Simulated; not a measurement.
## CuCl2 under changes of volume

One of the cells (46.505 Å³/atom); the others are scaled copies at fixed shape and fractional positions:

```
CELL_PARAMETERS angstrom
-2.25486 2.25486 6.85990
2.25486 -2.25486 6.85990
2.25486 2.25486 -6.85990
ATOMIC_POSITIONS crystal
Cu 0.00000 0.00000 0.00000
Cl 0.00000 0.50000 0.50000
Cl 0.50000 0.00000 0.50000
```

Measurements of this composition are mostly on another form, of space group No. 12.

```yaml
Program: an electronic-structure code
Functional: r2SCAN
Potentials_or_basis: built-in PAW
Cutoff: "500 eV (not typed: the program's choice for these potentials)"
k_mesh: 8 × 8 × 8
Occupations: fermi-dirac, width 0.05 eV
Spin: no spin polarisation
```

```tsv
volume (Å³/atom)	energy over the lowest point (meV/atom)	pressure (GPa)
43.714	8.92	1.4
44.644	?	?
45.574	0.00	0.2
46.505	0.17	-0.3
47.435	2.97	-0.7
48.365	8.12	-1.1
49.295	15.36	-1.4
```

Question: What does the run at 44.644 Å³/atom give?

Answer: Energy over the lowest point 2.80 meV/atom; pressure 0.8 GPa.

Worked out: A Birch-Murnaghan fit of order 3 (a polynomial in V^(-2/3)) to the other rows has its minimum at 45.98 Å³/atom with B0 = V·E''(V) = 24 GPa and B' = 4.7 at fixed shape and positions, which overstates the stiffness. It gives 2.80 meV/atom at 44.644 Å³/atom, against the run's 2.80, and -dE/dV = 0.8 GPa, against 0.8.

Energies are extrapolated to zero smearing.

Caveats: an odd number of electrons without spin polarisation forces a metal; a magnetic or distorted state may lie lower; the run has no spin polarisation; the PAW data sets come from PBE, with cores solved anew for the run's functional, which leaves a small shift of forces and pressure.

Cost: 7 timed runs behind this (r2SCAN single point; inputs of 3 atoms) took 17 to 30 s of wall time each (median 28 s), on one thread of Intel Xeon at 2.3 GHz. Launch command: `dft run input.yaml --threads 1 --pin off --max-ram 3584MiB --backend cpu --events-out ev --progress --plain --runs-dir out`. The hosts were shared with other jobs. The program was a development build.
